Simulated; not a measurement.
# InSb: stress in a strained cell

InSb is deformed so: equal xy, yz and zx engineering shear strains of -3 %. What stress and forces result, by LAPW, PAW and all-electron datasets made for the crystal?

Method: DFT PBE, scalar-relativistic.

### 1 Starting point

Symmetry: F-43m, No. 216, cubic system. Conventional cell: a = 6.478 Å, b = 6.478 Å, c = 6.478 Å, α = 90.00°, β = 90.00°, γ = 90.00°. Around In (site symmetry -43m) lie 4 Sb at 2.81 Å. Sb (site symmetry -43m) is surrounded by 4 In at 2.81 Å.

Structure file:

```
In Sb
1.0
     0.00000    3.23910    3.23910
     3.23910    0.00000    3.23910
     3.23910    3.23910    0.00000
In Sb
1 1
Direct
  0.00000 0.00000 0.00000
  0.75000 0.75000 0.75000
```

Atoms are numbered in the order of the input: In1, Sb2.

### 2 After the deformation

Space group F-43m before, R3m after.

### 3 All-electron LAPW

input.yaml reads:

```yaml
crystal:
  lattice:
    - [-0.097173, 3.1905135, 3.1905135]
    - [3.1905135, -0.097173, 3.1905135]
    - [3.1905135, 3.1905135, -0.097173]
  atoms:
    - { symbol: In, position: [0.0, 0.0, 0.0] }
    - { symbol: Sb, position: [0.75, 0.75, 0.75] }
kpoints:
  mp_grid: { grid: [10, 10, 10] }
  band_path:
    path:
      - [0.0, 0.0, 0.0]
      - [0.5, 0.5, 0.5]
      - [0.2579113083, 0.5, 0.7420886917]
      - [-0.2579113083, 0.2579113083, 0.5]
      - [0.0, 0.0, 0.5]
      - [0.0, 0.0, 0.0]
      - [-0.3789556542, 0.0, 0.3789556542]
      - [0.0, 0.3789556542, 0.6210443458]
      - [0.0, 0.5, 0.5]
    npoints: 5
scf:
  occupations: { method: fermi_dirac, width: 0.03 }
hamiltonian:
  xc: pbe
  pseudopotentials: { kind: all_electron, lapw: { basis_error: 0.00025 } }
output:
  forces: true
  stress: true
  eigenvalues: true
```

Command:

```console
dft run input.yaml --threads 1 --pin off --max-ram 3072MiB --backend cpu --events-out ev --progress --plain --runs-dir out
```

The log of the run (excerpt; [...] marks lines left out):

```text
LAPW: plane waves up to 9.123 Å⁻¹, error target 2.5e-4 eV per atom; small_component_spin mean_spin; In in spheres of 1.364 Å, 21 of its electrons in bands, Dirac shells []; Sb in spheres of 1.357 Å, 23 of its electrons in bands, Dirac shells []
[...]
Pseudopotentials: kind: all_electron
Pseudopotential: In, LAPW, valence charge 21, Koelling and Harmon's equation, gaussian nucleus
Pseudopotential: Sb, LAPW, valence charge 23, Koelling and Harmon's equation, gaussian nucleus
Functional definition: PBE
[...]
Crystal: 2 atoms, lattice volume = 67.921 Å³
Basis set: ecut = 317.1206286685403 eV, 887 PW (Γ), exchange–correlation at level 2
Bands: 27, of which v1, the nominal top of the filled ones, is band 22 counted from 1 (21 counted from 0)
Symmetry: 6 space group operations
Space group: R3m (ITA 160), of the structure as read, at distance tolerance 4.1e-5 Å
k-points: 116 of 1000 (time reversal used)
[...]
SCF iter   1: F=—  HF=-336414.443875 eV  |F-HF|=—  |Δ(HF+E_count)|=         —  Δρ=1.97e-2  dr2=4.18e-1  ethr=9.44e-4  ⟨swp⟩=2.3  Hψ=20171  notcnv=0
[...]
the basis was enlarged: its passes take 469.4 KiB over the memory plan, 1 of 1 planned eigensolver slots
[...]
SCF iter   7: F=-336414.338427 eV  HF=-336414.338427 eV  |F-HF|=9.55e-8  |Δ(HF+E_count)|=    0.00e0  Δρ=7.08e-6  dr2=4.33e-8  ethr=2.81e-9  ⟨swp⟩=3.0  Hψ=9074  notcnv=0
[...]
NSCF: frozen V_eff on 41 k-points
SCF converged after 7 iterations
Free energy (F): -336414.338427 eV
[...]
E sigma→0 (E₀):  -336414.338388 eV
Entropy (-TS):   -0.000078 eV (-0.039 meV/atom)
Fermi energy:    9.893409 eV
[...]
--- Forces (eV/Å), atoms counted from 1 ---
  atom   1  In     0.30000106     0.30000106     0.30000106
  atom   2  Sb    -0.30001880    -0.30001880    -0.30001880
[...]
--- Stress (GPa, compression-positive) ---
        3.362978       1.657557       1.657557
        1.657557       3.362978       1.657557
        1.657557       1.657557       3.362978
  P = ⅓ Tr σ = 3.3630 GPa (33.630 kbar)
--- Band table (eV; the first three rows and the last of 116) ---
  k-point 0: bands = ["-133.9394", "-105.6291", "-86.9087", "-86.9087", "-86.9072", "-64.1116", "-64.1116", "-64.1099", "-18.7415", "-18.7329", "-18.7329", "-18.7187", "-18.7187", "-4.7802", "-4.7590", "-4.7590", "-4.6795", "-4.6795", "-0.8902", "9.5821", "9.8107", "9.8107", "9.9397", [...]
[...]
```

Wall time 1.8 min (1 thread of Arm Neoverse V2, shared host); peak memory 0.66 GiB.

Read from it: pressure 3.36 GPa; gap 0.13 eV, direct at Γ; largest force 0.520 eV/Å.

### 4 Frozen-core PAW

input.yaml reads:

```yaml
crystal:
  lattice:
    - [-0.097173, 3.1905135, 3.1905135]
    - [3.1905135, -0.097173, 3.1905135]
    - [3.1905135, 3.1905135, -0.097173]
  atoms:
    - { symbol: In, position: [0.0, 0.0, 0.0] }
    - { symbol: Sb, position: [0.75, 0.75, 0.75] }
kpoints:
  mp_grid: { grid: [10, 10, 10] }
scf:
  occupations: { method: fermi_dirac, width: 0.03 }
hamiltonian:
  xc: pbe
  pseudopotentials: { kind: paw }
output:
  forces: true
  stress: true
  eigenvalues: true
  efg: { contact_densities: true }
```

Command:

```console
dft run input.yaml --threads 1 --pin off --max-ram 3072MiB --backend cpu --events-out ev --progress --plain --runs-dir out
```

The log of the run (excerpt; [...] marks lines left out):

```text
In, Sb: output.efg is read without spin–orbit coupling, which moves field gradients at and beside such atoms by some per cent and up to a factor of two; PAW files take it under magnetization.noncollinear and magnetization.spin_orbit
[...]
Pseudopotentials: kind: paw
Pseudopotential: In, paw, valence charge 13, recommended cutoff 420 eV (normal)
Pseudopotential: Sb, paw, valence charge 15, recommended cutoff 420 eV (normal)
[... 1 set-up line as earlier in the session ...]
[...]
Crystal: 2 atoms, lattice volume = 67.921 Å³
Basis set: ecut = 420 eV, 1339 PW (Γ), exchange–correlation on 64×64×64 points (8 copies of the dense FFT grid, shifted against one another)
Bands: 18, of which v1, the nominal top of the filled ones, is band 14 counted from 1 (13 counted from 0)
[... 2 set-up lines as earlier in the session ...]
[...]
  atom   1  In     0.30029002     0.30029002     0.30029002
  atom   2  Sb    -0.30028838    -0.30028838    -0.30028838
[...]
--- Stress (GPa, compression-positive) ---
        3.356451       1.659214       1.659214
        1.659214       3.356451       1.659214
        1.659214       1.659214       3.356451
  P = ⅓ Tr σ = 3.3565 GPa (33.565 kbar)
--- PAW observables at the nuclei: V_zz in 10²¹ V/m², potentials from the cell's mean, atoms counted from 1 ---
  atom   1  In V_zz =    -4.086351   η = 0.0000   by run symmetry: allowed
            electrostatic potential = -7936.710309 V   contact ρ = 1133023.478964 e/Å³
  atom   2  Sb V_zz =    -3.274497   η = 0.0000   by run symmetry: allowed
            electrostatic potential = -8407.689524 V   contact ρ = 1350070.012368 e/Å³
--- Band table (eV; the first three rows and the last of 116) ---
  k-point 0: bands = ["-21.1796", "-21.1710", "-21.1710", "-21.1568", "-21.1568", "-7.2215", "-7.2002", "-7.2002", "-7.1207", "-7.1207", "-3.3334", "7.1379", "7.3681", "7.3681", "7.4967", "10.2053", "10.2053", "10.7660"]
[...]
```

It took 16 s on 1 thread of Arm Neoverse V2, shared host; peak memory 0.49 GiB.

Result: pressure 3.36 GPa; gap on the k mesh 0.13 eV; largest force 0.520 eV/Å; Vzz In1 -4.09 (η = 0.00), Sb2 -3.27 (η = 0.00) (10²¹ V/m²).

### 5 All-electron PAW on datasets made for the crystal

Changes to input.yaml since step 4:

```diff
@@ -14,3 +14,3 @@
   xc: pbe
-  pseudopotentials: { kind: paw }
+  pseudopotentials: { kind: all_electron, datasets: crystal }
 output:
```

Command:

```console
dft run input.yaml --threads 1 --pin off --max-ram 3072MiB --backend cpu --events-out ev --progress --plain --runs-dir out
```

The log of the run (excerpt; [...] marks lines left out):

```text
[...]
In, Sb: output.efg is read without spin–orbit coupling, which moves field gradients at and beside such atoms by some per cent and up to a factor of two; PAW files take it under magnetization.noncollinear and magnetization.spin_orbit
[...]
[... 1 set-up line as earlier in the session ...]
Pseudopotential: In, paw, valence charge 13, recommended cutoff 240 eV (normal), Koelling and Harmon's equation, gaussian nucleus
Pseudopotential: Sb, paw, valence charge 15, recommended cutoff 240 eV (normal), Koelling and Harmon's equation, gaussian nucleus
[... 1 set-up line as earlier in the session ...]
[...]
Crystal: 2 atoms, lattice volume = 67.921 Å³
Basis set: ecut = 240 eV, 561 PW (Γ), exchange–correlation on 48×48×48 points (8 copies of the dense FFT grid, shifted against one another)
Bands: 13, of which v1, the nominal top of the filled ones, is band 9 counted from 1 (8 counted from 0)
[... 1 set-up line as earlier in the session ...]
[...]
  atom   1  In     0.30009884     0.30009884     0.30009884
  atom   2  Sb    -0.30011539    -0.30011539    -0.30011539
[...]
--- Stress (GPa, compression-positive) ---
        3.362824       1.657709       1.657709
        1.657709       3.362824       1.657709
        1.657709       1.657709       3.362824
  P = ⅓ Tr σ = 3.3628 GPa (33.628 kbar)
  It holds what live shells' own plane waves past their cutoff add
--- PAW observables at the nuclei: V_zz in 10²¹ V/m², potentials from the cell's mean, atoms counted from 1 ---
  atom   1  In V_zz =    -4.063966   η = 0.0000   by run symmetry: allowed
            electrostatic potential = -7936.631271 V   contact ρ = 1132964.556845 e/Å³
  atom   2  Sb V_zz =    -3.268566   η = 0.0000   by run symmetry: allowed
            electrostatic potential = -8407.634403 V   contact ρ = 1349955.086665 e/Å³
--- Band table (eV; the first three rows and the last of 116) ---
  k-point 0: bands = ["-4.7799", "-4.7586", "-4.7586", "-4.6791", "-4.6791", "-0.8901", "9.5823", "9.8108", "9.8108", "9.9397", "12.6488"]
[...]
```

Wall time 24 s (1 thread of Arm Neoverse V2, shared host); peak memory 0.75 GiB.

In short: pressure 3.36 GPa; gap on the k mesh 0.13 eV; largest force 0.520 eV/Å; Vzz In1 -4.06 (η = 0.00), Sb2 -3.27 (η = 0.00) (10²¹ V/m²).

### 6 Side by side

Stress (GPa, compression positive):

```
          method    xx    yy    zz    yz    xz    xy
            LAPW  3.36  3.36  3.36  1.66  1.66  1.66
             PAW  3.36  3.36  3.36  1.66  1.66  1.66
crystal datasets  3.36  3.36  3.36  1.66  1.66  1.66
```

Forces (eV/Å):

```
atom  LAPW x  LAPW y  LAPW z   PAW x   PAW y   PAW z  crystal datasets x  crystal datasets y  crystal datasets z
 In1   0.300   0.300   0.300   0.300   0.300   0.300               0.300               0.300               0.300
 Sb2  -0.300  -0.300  -0.300  -0.300  -0.300  -0.300              -0.300              -0.300              -0.300
```

| method | pressure (GPa) | gap on the k mesh (eV) | largest force (eV/Å) | Vzz In1 (10²¹ V/m²) | Vzz Sb2 (10²¹ V/m²) | SCF cycles, all passes |
| --- | --- | --- | --- | --- | --- | --- |
| LAPW | 3.36 | 0.13 | 0.520 | – | – | 7 |
| PAW | 3.36 | 0.13 | 0.520 | -4.09 | -3.27 | 6 |
| crystal datasets | 3.36 | 0.13 | 0.520 | -4.06 | -3.27 | 8 |

### 7 Outcome

```
                                 quantity                                           value
                                 pressure  LAPW 3.36, PAW 3.36, crystal datasets 3.36 GPa
largest shear or deviatoric stress (LAPW)                                        1.66 GPa
```

The largest part of the stress beyond the pressure is 1.66 GPa in size; the atoms are carried along and not relaxed. No run of the undeformed cell stands beside it, so the pressure holds what the given cell had before the change. PAW: stress within 0.01 GPa of LAPW, forces within 1 meV/Å. Crystal datasets: stress within 0.01 GPa of LAPW, forces within 1 meV/Å. Spin-orbit coupling is left out, though the cell holds Sb; in elements this heavy it can shift bands and gaps by tenths of an eV.
